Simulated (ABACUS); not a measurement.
# SnP (I4mm) in ABACUS: a series of runs

Runs on SnP. Level: PBE. Tasks: single point.

Program: ABACUS 3.10.1. These are calculated values, not measurements. Logs are shortened: lines on timing, memory, paths and dates and some standing lists are left out, and cuts for length are marked.

### 1 The crystal as given

Symmetry: I4mm, No. 107, tetragonal system. The conventional cell has a = 3.841 Å, b = 3.841 Å, c = 6.070 Å, α = 90.00°, β = 90.00°, γ = 90.00°. Sn (site symmetry 4mm) is surrounded by 5 P at 2.61 to 2.75 Å. P (site symmetry 4mm) has 5 Sn at 2.61 to 2.75 Å as nearest neighbours.

The cell comes from a database or a generator and needn't be the stable form of this composition.

### 2 Single point, PBE

The input, INPUT:

```
INPUT_PARAMETERS
suffix              SnP
calculation         scf
basis_type          lcao
pseudo_dir          ./
orbital_dir         ./
symmetry            1
dft_functional      pbe
ecutwfc             100
pseudo_rcut         10
nspin               1
nbands              14
ks_solver           genelpa
smearing_method     fd
smearing_sigma      0.00367493
scf_thr             1e-07
scf_nmax            100
mixing_type         broyden
mixing_beta         0.7
cal_force           1
cal_stress          1
out_mul             1
```

The input, STRU:

```
ATOMIC_SPECIES
Sn 118.7100 Sn.upf
P 30.9738 P.upf

NUMERICAL_ORBITAL
Sn_confined-atom_8au_2s2p2d.orb
P_confined-atom_7au_2s2p1d.orb

LATTICE_CONSTANT
1.8897261246

LATTICE_VECTORS
-1.9203422812 1.9203422812 3.0350411077
1.9203422812 -1.9203422812 3.0350411077
1.9203422812 1.9203422812 -3.0350411077

ATOMIC_POSITIONS
Direct

Sn
0.0
1
0.0006089000 0.0006089000 0.0000000000 1 1 1

P
0.0
1
0.5713921000 0.5713921000 0.0000000000 1 1 1
```

The input, KPT:

```
K_POINTS
0
Gamma
10 10 10 0 0 0
```

Potentials or basis: PseudoDojo NC SR 0.4.1 PBE standard, DZP LCAO (the cutoffs set its grid).

Run with:

```bash
OMP_NUM_THREADS=1 mpirun -np 4 abacus > log
```

running log:

```text
ABACUS v3.10.1

               Atomic-orbital Based Ab-initio Computation at UStc

 ------------------------------------------------------------------------------------

 READING GENERAL INFORMATION
                           global_out_dir = OUT.SnP/
                           global_in_card = INPUT
                               pseudo_dir = ./
[... 8 lines left out ...]

 READING ATOM TYPE 1
                               atom label = Sn
                      L=0, number of zeta = 2
                      L=1, number of zeta = 2
                      L=2, number of zeta = 2
             number of atom for this type = 1

 READING ATOM TYPE 2
                               atom label = P
                      L=0, number of zeta = 2
                      L=1, number of zeta = 2
                      L=2, number of zeta = 1
             number of atom for this type = 1

                        TOTAL ATOM NUMBER = 2
DIRECT COORDINATES
    atom                   x                   y                   z     mag                  vx                  vy                  vz
taud_Sn1            0.0006089000        0.0006089000        0.0000000000  0.0000        0.0000000000        0.0000000000        0.0000000000
taud_P1            0.5713921000        0.5713921000        0.0000000000  0.0000        0.0000000000        0.0000000000        0.0000000000

                          Volume (Bohr^3) = 302.119
                             Volume (A^3) = 44.7694

 Lattice vectors: (Cartesian coordinate: in unit of a_0)
             -1.92034            +1.92034            +3.03504
             +1.92034            -1.92034            +3.03504
             +1.92034            +1.92034            -3.03504
 Reciprocal vectors: (Cartesian coordinate: in unit of 2 pi/a_0)
                   +0            +0.26037           +0.164742
             +0.26037                  +0           +0.164742
             +0.26037            +0.26037                  +0
 The esolver type has been set to : ksdft_lcao

                PAO radial cut off (Bohr) = 10

 Read in pseudopotential file is Sn.upf
                     pseudopotential type = NC
          exchange-correlation functional = PBE
                 nonlocal core correction = 1
                        valence electrons = 14
                                     lmax = 2
                           number of zeta = 3
                     number of projectors = 6
                           L of projector = 0
[... 5 lines left out ...]
                PAO radial cut off (Bohr) = 10

 Read in pseudopotential file is P.upf
                     pseudopotential type = NC
          exchange-correlation functional = PBE
                 nonlocal core correction = 1
                        valence electrons = 5
                                     lmax = 2
                           number of zeta = 2
                     number of projectors = 6
                           L of projector = 0
                           L of projector = 0
                           L of projector = 1
                           L of projector = 1
                           L of projector = 2
                           L of projector = 2
     initial pseudo atomic orbital number = 13

 SETUP THE ELECTRONS NUMBER
            electron number of element Sn = 14
      total electron number of element Sn = 14
             electron number of element P = 5
       total electron number of element P = 5
            AUTOSET number of electrons:  = 19
                           occupied bands = 10
                                   NLOCAL = 31
                                   NBANDS = 14
                                   NBANDS = 14
                                   NLOCAL = 31

%%%%%%%%%%%%%%%%%%%%%%%%%%%%%%%%%%%%%%%%%%%%%%%%%%%%%%%%%%%%%%%%%%%%%%%%%%%%%%%%%%%%%%%%%%%%%%%%%%%%%%%%%%
 Warning: the number of valence electrons in pseudopotential > 4 for Sn: [Kr] 4d10 5s2 5p2
 Pseudopotentials with additional electrons can yield (more) accurate outcomes, but may be less efficient.
 If you're confident that your chosen pseudopotential is appropriate, you can safely ignore this warning.
%%%%%%%%%%%%%%%%%%%%%%%%%%%%%%%%%%%%%%%%%%%%%%%%%%%%%%%%%%%%%%%%%%%%%%%%%%%%%%%%%%%%%%%%%%%%%%%%%%%%%%%%%%

 SETUP THE PLANE WAVE BASIS
 energy cutoff for charge/potential (unit:Ry) = 400
            fft grid for charge/potential = [ 50, 50, 50 ]
                        fft grid division = [ 5, 5, 5 ]
        big fft grid for charge/potential = [ 10, 10, 10 ]
                                     nbxx = 300
                                     nrxx = 37500

[... 86 lines left out ...]
K-POINTS REDUCTION ACCORDING TO SYMMETRY
     IBZ    DIRECT_X    DIRECT_Y    DIRECT_Z  WEIGHT  ibz2bz
       1  0.00000000  0.00000000  0.00000000  0.0010       0
       2 -0.10000000  0.00000000  0.10000000  0.0080       1
       3 -0.20000000  0.00000000  0.20000000  0.0080       2
       4 -0.30000000  0.00000000  0.30000000  0.0080       3
       5 -0.40000000  0.00000000  0.40000000  0.0080       4
       6  0.50000000  0.00000000  0.50000000  0.0040       5
[... 22 lines left out ...]
      29  0.50000000  0.40000000  0.10000000  0.0160      45
      30 -0.40000000  0.40000000  0.00000000  0.0040      46
[... 72 further k points ...]

                               nkstot now = 102
[... K-POINTS DIRECT COORDINATES: 102 rows ...]

           k-point number in this process = 102
       minimum distributed K point number = 102
[... stars of the k points ...]

[... K-POINTS CARTESIAN COORDINATES: 102 rows ...]

[... K-POINTS DIRECT COORDINATES: 102 rows ...]

 SETUP PLANE WAVES FOR WAVE FUNCTIONS
     energy cutoff for wavefunc (unit:Ry) = 100
              fft grid for wave functions = [ 50, 50, 50 ]
                    number of plane waves = 7465
                         number of sticks = 599

 PARALLEL PW FOR WAVE FUNCTIONS
     PROC   COLUMNS(POT)             PW
        1            150           1867
        2            150           1867
        3            149           1865
        4            150           1866
 --------------- sum -------------------
        4            599           7465

 SET NONLOCAL PSEUDOPOTENTIAL PROJECTORS
 SET NONLOCAL PSEUDOPOTENTIAL PROJECTORS
 max number of nonlocal projetors among all species is 6

 -------------------------------------------
 SELF-CONSISTENT
 -------------------------------------------

 SETUP SEARCHING RADIUS FOR PROGRAM TO SEARCH ADJACENT ATOMS
                  longest orb rcut (Bohr) = 8
   longest nonlocal projector rcut (Bohr) = 2.66
                     search radius (Bohr) = 21.3
              searching radius is (Bohr)) = 21.3
         searching radius unit is (Bohr)) = 1.89
                         PeriodicBoundary = 1
                        Radius(unit:lat0) = 11.3
                                   glayer = [ 5, 5, 6 ]
                             glayer_minus = [ 4, 4, 5 ]

Find the coordinate range of the input atom(unit:lat0).
                                  min_tau = [ -25, -25, -39.5 ]
                                  max_tau = [ 25, 25, 42.9 ]
                                BoxNumber = [ 9, 9, 11 ]

 SETUP EXTENDED REAL SPACE GRID FOR GRID INTEGRATION
                          real space grid = [ 50, 50, 50 ]
                 big cell numbers in grid = [ 10, 10, 10 ]
             meshcell numbers in big cell = [ 5, 5, 5 ]
                        extended fft grid = [ 14, 14, 16 ]
                dimension of extened grid = [ 39, 39, 43 ]
                            UnitCellTotal = 125
              Atom number in sub-FFT-grid = 2
    Local orbitals number in sub-FFT-grid = 31
                                ParaV.nnr = 16582
                                 init_chg = atomic

 LCAO ALGORITHM --------------- ION=   1  ELEC=   1--------------------------------

 Density error is 0.0550594260246
----------------------------------------------------------
     Energy           Rydberg                 eV
----------------------------------------------------------
 E_KohnSham     -171.4384684701      -2332.5400275865
 E_Harris       -172.4889207038      -2346.8321634417
 E_Fermi        0.7233437810         9.8415970343
----------------------------------------------------------
[... 80 lines left out ...]
 Density error is 2.00152677057e-08
----------------------------------------------------------
     Energy           Rydberg                 eV
----------------------------------------------------------
 E_KohnSham     -171.4530047598      -2332.7378039543
 E_KS(sigma->0) -171.4528708551      -2332.7359820881
 E_Harris       -171.4530046355      -2332.7378022636
 E_band         -5.6255553124        -76.5396066623
 E_one_elec     -52.8228470468       -718.6917044186
 E_Hartree      38.4162626097        522.6800673567
 E_xc           -48.2101677865       -655.9329834322
 E_Ewald        -108.8359847270      -1480.7895397278
 E_entropy(-TS) -0.0002678093        -0.0036437324
 E_descf        0.0000000000         0.0000000000
 E_exx          0.0000000000         0.0000000000
 E_Fermi        0.7372390353         10.0306516687
----------------------------------------------------------

 charge density convergence is achieved
 final etot is -2332.737804 eV
 EFERMI = 10.030651669 eV

 STATE ENERGY(eV) AND OCCUPATIONS    NSPIN == 1
 1/102 kpoint (Cartesian) = 0.0000 0.0000 0.0000 (1290 pws)
       1       -11.7420     0.00200000
       2       -11.7349     0.00200000
       3       -11.7249     0.00200000
       4       -11.7092     0.00200000
       5       -11.7092     0.00200000
       6       -3.10414     0.00200000
       7        7.95413     0.00200000
       8        8.49341     0.00200000
       9        8.49341     0.00200000
      10        8.97246     0.00200000
      11        13.8728    8.48690e-37
      12        14.6469    1.60406e-43
      13        14.6469    1.60406e-43
      14        15.2574    7.97827e-49
[... 66 lines left out ...]
       1       -11.7505     0.00800000
       2       -11.7437     0.00800000
       3       -11.7142     0.00800000
       4       -11.6892     0.00800000
       5       -11.6892     0.00800000
       6      -0.876903     0.00800000
       7        1.49575     0.00800000
       8        7.98208     0.00800000
       9        9.16940     0.00800000
      10        10.7213    8.01506e-09
      11        11.7919    4.03090e-18
      12        12.1970    1.22024e-21
      13        12.8796    1.43670e-27
      14        19.6698    1.50856e-86

[... levels at 96 further k points ...]

 correction force for each atom along direction 1 is -0.00505925
 correction force for each atom along direction 2 is 0.00468225
 correction force for each atom along direction 3 is 1.14666e-06
------------------------------------------------------------------------------------------
 TOTAL-FORCE (eV/Angstrom)
------------------------------------------------------------------------------------------
                       Sn1         0.0000000000         0.0000000000         0.2184414755
                        P1         0.0000000000         0.0000000000        -0.2184414755
------------------------------------------------------------------------------------------

----------------------------------------------------------------
 TOTAL-STRESS (KBAR)
----------------------------------------------------------------
        27.9757378440         0.0000000000         0.0000000000
         0.0000000000        27.9757378440         0.0000000000
         0.0000000000         0.0000000000        25.7053332155
----------------------------------------------------------------
 TOTAL-PRESSURE: 27.218936 KBAR

 --------------------------------------------
 !FINAL_ETOT_IS -2332.7378039542650185 eV
 --------------------------------------------
```

Wall time 4.7 s (4 MPI ranks of INTEL XEON PLATINUM 8581C at 2.10GHz (Emerald Rapids), shared host); peak memory 0.4 GiB.

What came out:

* Free energy: -2332.7378 eV
* Pressure: 2.7 GPa
* Largest force: 0.218 eV/Å
* Band gap on the k mesh: none (metal or under the smearing width)
* Mulliken charges: Sn +0.09; P -0.09 e

Forces on the atoms (eV/Å):
```
Sn   0.000  0.000  0.218
P    0.000  0.000 -0.218
```

Levels at points of the mesh, in eV from the Fermi level:
```
           k point  band 7  band 8  band 9  band 10  band 11  band 12  band 13  band 14
(0.00, 0.00, 0.00)   -2.08   -1.54   -1.54    -1.06     3.84     4.62     4.62     5.23
(0.50, 0.00, 0.50)   -8.53   -2.05   -0.86     0.69     1.76     2.17     2.85     9.64
(0.50, 0.50, 0.00)   -6.03   -5.75   -4.05    -2.90     1.82     6.29     8.64     9.54
(0.50, 0.50, 0.50)   -7.20   -3.38   -3.19    -3.19     2.86     7.84     8.02     8.02
```

Caveat: the atomic orbitals were generated for these runs and aren't a published set; Mulliken charges move with the basis; the basis of atomic orbitals isn't converged, which shifts pressures, moduli and gaps.

(Part 1 of 2 ends here.)
